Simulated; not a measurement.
**Forms of Bi2Te2O: one energy to predict**

The calculation used DFT PBE, scalar-relativistic, plane waves, PAW. Settings: cutoff 420 eV, Γ-centred meshes spaced at most about 0.3 Å⁻¹, and about 0.25 Å⁻¹ or finer for metals (2π included), Gaussian smearing. No spin polarisation.

All energies are static (0 K, no zero-point motion). Rows are sorted by volume; energies count from the lowest form computed. Coordination counts O or Te atoms around Bi (for each partner element, those within 1.25 times its shortest distance or 1.15 times the sum of covalent radii, where it is the nearest in units of that sum or under 1.3; a plus sign parts groups by distance over the sum of covalent radii; a slash parts the counts of unlike sites). The table shows 5 of 10 forms computed.

| row | form | source | atoms | coordination | V (Å³/atom) | gap on mesh (eV) | ΔE (meV/atom) |
| --- | --- | --- | --- | --- | --- | --- | --- |
| 1 | P4/nmm | Materials Project | 10 | Bi 5/8+1 | 29.3 | 0.49 | 0 |
| 2 | P-4m2 | invented | 5 | Bi 4 | 29.7 | 0 | 409 |
| 3 | P6/mmm | invented | 5 | Bi 2 | 30.3 | 0 | 785 |
| 4 | P6/mmm | invented | 5 | Bi 1+6 | 38.8 | 0 | 523 |
| 5 | I4/mmm | invented | 5 | Bi 1+4 | 43.6 | 0.68 | ? |

The cell of row 5:

```
Bi Te O
1.0
    -3.06054    3.06054    5.82339
     3.06054   -3.06054    5.82339
     3.06054    3.06054   -5.82339
Bi Te O
2 2 1
Cartesian
  0.0000 0.0000 2.0695
  0.0000 0.0000 9.5772
  0.0000 3.0605 2.9117
  3.0605 0.0000 2.9117
  0.0000 0.0000 0.0000
```

Question: Estimate the missing energy, and say where the row ranks.

Answer: 111 meV/atom, which puts it above row 1 and below row 2. Counting O or Te atoms around Bi, row 5 has Bi 1+4 and the lowest form (row 1) has Bi 5/8+1.

Materials Project cells can be hypothetical, and an observed structure of this formula, if there is one, may be missing.

No dispersion correction is applied, so the spacing and binding between layers, chains or molecules are poorly described (P4/nmm), and this can change margins and order among such cells. Spin–orbit coupling, which can matter for Bi and Te, is left out. Kohn–Sham gaps at this level usually fall short of measured ones. The missing spin–orbit coupling can work the other way here. The zero gap of P-4m2 may come from the functional, which often closes small gaps. Cells relaxed within their symmetry can be saddle points. Some types were kept out of the candidates beforehand, so the set may lack a known form.
